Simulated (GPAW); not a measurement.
Runs of GPAW 26.7.0 on SiC. It takes space group P6_3mc (No. 186, hexagonal). Conventional cell: a = 3.076 Å, b = 3.076 Å, c = 10.071 Å, α = 90.00°, β = 90.00°, γ = 120.00°. Around Si (site symmetry 3m) lie 4 C at 1.88 to 1.89 Å. Si (site symmetry 3m) is surrounded by 4 C at 1.88 to 1.89 Å. C (site symmetry 3m) has 4 Si at 1.88 to 1.89 Å as nearest neighbours. C (site symmetry 3m) is surrounded by 4 Si at 1.88 to 1.89 Å. The cell is a database's computed one.

| task | level | potentials or basis | cell | cutoff (eV) | eigensolver | band path | band points | optimizer | fmax | gap on the mesh (eV) | pressure (GPa) | relaxed volume (Å³/atom) | largest force (eV/Å) |
| --- | --- | --- | --- | --- | --- | --- | --- | --- | --- | --- | --- | --- | --- |
| band structure | BLYP | PAW data sets generated in the run's folder for this functional, pw | as given | 800 | davidson | GMKGALHA,LM,KH | 100 | - | - | 2.53 | (a) | - | 0.01 |
| relaxation of cell and atoms | RPBE | the program's PAW data sets (release 1.2.1) made for this functional, pw | relaxed | 800 | - | - | - | LBFGS | 0.02 eV/Å | 2.23 | 0.0 | 10.72 | 0.01 |
| relaxation of cell and atoms | BP86+D3 | PAW data sets generated in the run's folder for this functional, pw | relaxed | 800 | - | - | - | FIRE | 0.02 eV/Å | 2.30 | 0.2 | 10.44 | - |
| relaxation of cell and atoms | PBEsol+D4 | PAW data sets generated in the run's folder for this functional, pw | relaxed | 800 | - | - | - | BFGS | 0.02 eV/Å | 2.11 | 0.0 | (b) | 0.01 |

Alike in all rows: no spin polarisation; k mesh 6 × 6 × 2; smearing fermi-dirac 0.05 eV; the mesh is coarse, so values aren't converged.

Estimate the missing entries.

(a) 9.4; (b) 10.28.

Caveats: the real-space grid changes only in steps as the cell moves (some runs).

A k mesh can miss the band edges.

Wall-clock times with 8 atoms in the input: PBEsol+D4 cell relaxation, 92 s; RPBE cell relaxation, 2 min; BLYP band structure, 2.8 min; BP86+D3 cell relaxation, 3.1 min. They ran on one thread of various Arm Neoverse and Intel Xeon processors. Each time covers all that its run computed. The hosts were shared with other jobs.
